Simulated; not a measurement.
# HfBrN: the cost of one run

Program: an electronic-structure code. Level of theory: DFT PBE+D3(BJ), scalar-relativistic, plane waves, PAW. These are calculated values, not measurements.

## 1. Starting point

Symmetry: Pmmn, No. 59, orthorhombic system. The conventional cell has a = 3.561 Å, b = 4.117 Å, c = 8.644 Å, α = 90.00°, β = 90.00°, γ = 90.00°. Hf (site symmetry mm2) has 4 N at 2.12 to 2.16 Å and 2 Br at 2.73 Å as nearest neighbours. Br (site symmetry mm2) has 2 Hf at 2.73 Å as nearest neighbours. N (site symmetry mm2) is surrounded by 4 Hf at 2.12 to 2.16 Å.

Structure file:

```
CELL_PARAMETERS angstrom
3.56090 0.00000 0.00000
0.00000 4.11650 0.00000
0.00000 0.00000 8.64400
ATOMIC_POSITIONS crystal
Hf 0.00000 0.50000 0.10000
Hf 0.50000 0.00000 0.90000
Br 0.50000 0.50000 0.33930
Br 0.00000 0.00000 0.66070
N 0.50000 0.50000 0.95900
N 0.00000 0.00000 0.04100
```

Source of the structure: the Crystallography Open Database.

## 2. Quick check of gap, pressure and forces

Input file input.yaml:

```yaml
crystal:
  lattice:
    - [3.5609, 0.0, 0.0]
    - [0.0, 4.1165, 0.0]
    - [0.0, 0.0, 8.644]
  atoms:
    - { symbol: Hf, position: [0.0, 0.5, 0.1] }
    - { symbol: Hf, position: [0.5, 0.0, 0.9] }
    - { symbol: Br, position: [0.5, 0.5, 0.3393] }
    - { symbol: Br, position: [0.0, 0.0, 0.6607] }
    - { symbol: "N", position: [0.5, 0.5, 0.959] }
    - { symbol: "N", position: [0.0, 0.0, 0.041] }
basis:
  ecutwfc: 420
kpoints:
  mp_grid: { grid: [6, 4, 2] }
hamiltonian:
  xc: pbe
  dispersion: d3bj
scf:
  occupations: { method: gaussian, width: 0.1 }
output:
  forces: true
  stress: true
  eigenvalues: true
```

Run with:

```console
dft run input.yaml --threads 4 --pin off --max-ram 5120MiB --backend cpu --events-out ev --progress --plain --runs-dir out
```

What time and memory should one allow on 4 threads of Arm Neoverse V2, shared host?

About 2 s, with a peak of 0.5 GiB.
